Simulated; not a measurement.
# HgBr (Kuzminite) under changes of volume

One of the cells (30.185 Å³/atom); the others are scaled copies at fixed shape and fractional positions:

```
Hg Br
1.0
    -2.33000    2.33000    5.56000
     2.33000   -2.33000    5.56000
     2.33000    2.33000   -5.56000
Hg Br
2 2
Cartesian
  0.0000 0.0000 9.8301
  0.0000 0.0000 1.2899
  0.0000 0.0000 7.2614
  0.0000 0.0000 3.8586
```

| Quantity | Value |
| --- | --- |
| Program | unnamed code |
| Functional | LDA |
| Potentials or basis | all-electron LAPW, scalar-relativistic |
| Cutoff | 299 eV (chosen from the basis error) |
| Basis error allowed | 0.002 eV/atom |
| k mesh | 8 × 8 × 8 |
| Occupations | fermi-dirac, width 0.05 eV |
| Spin | no spin polarisation |

| volume (Å³/atom) | energy over the lowest point (meV/atom) | pressure (GPa) | gap on the mesh (eV) | largest force (eV/Å) |
| --- | --- | --- | --- | --- |
| 28.374 | 0.00 | 0.3 | 2.00 | 0.154 |
| 28.977 | 0.65 | -0.6 | 1.96 | 0.101 |
| 29.581 | 4.73 | -1.5 | 1.92 | 0.091 |
| 30.185 | 11.81 | -2.2 | 1.87 | 0.198 |
| 30.788 | 21.51 | -2.9 | 1.83 | 0.295 |
| 31.392 | ? | ? | ? | ? |
| 31.996 | 47.48 | -3.9 | 1.75 | 0.465 |

Problem. What does the run at 31.392 Å³/atom give?

Solution. Energy over the lowest point 33.49 meV/atom; pressure -3.5 GPa; gap on the mesh 1.79 eV; largest force 0.384 eV/Å.

Worked out: A Birch-Murnaghan fit of order 3 (a polynomial in V^(-2/3)) to the other rows has its minimum at 28.57 Å³/atom with B0 = V·E''(V) = 47 GPa and B' = 5.4 at fixed shape and positions, which overstates the stiffness. It gives 33.50 meV/atom at 31.392 Å³/atom, against the run's 33.49, and -dE/dV = -3.5 GPa, against -3.5. A straight line through the other rows of the gap, of slope -2.1 eV per unit of ln V, gives 1.79 eV, against the run's 1.79.

Energies are extrapolated to zero smearing.

Caveats: spin-orbit coupling is left out, which moves the levels of the heavy elements.

A mesh can miss the band edges.

Time and hardware: 7 timed runs behind this (LDA single point; inputs of 4 atoms) took 49 to 52 s of wall time each (median 50 s), on 2 threads of Intel Xeon Platinum 8375C (Ice Lake). Launch command: `dft run input.yaml --threads 2 --pin off --max-ram 6144MiB --backend cpu --events-out ev --progress --plain --runs-dir out`. The hosts were shared with other jobs. The program was a development build.
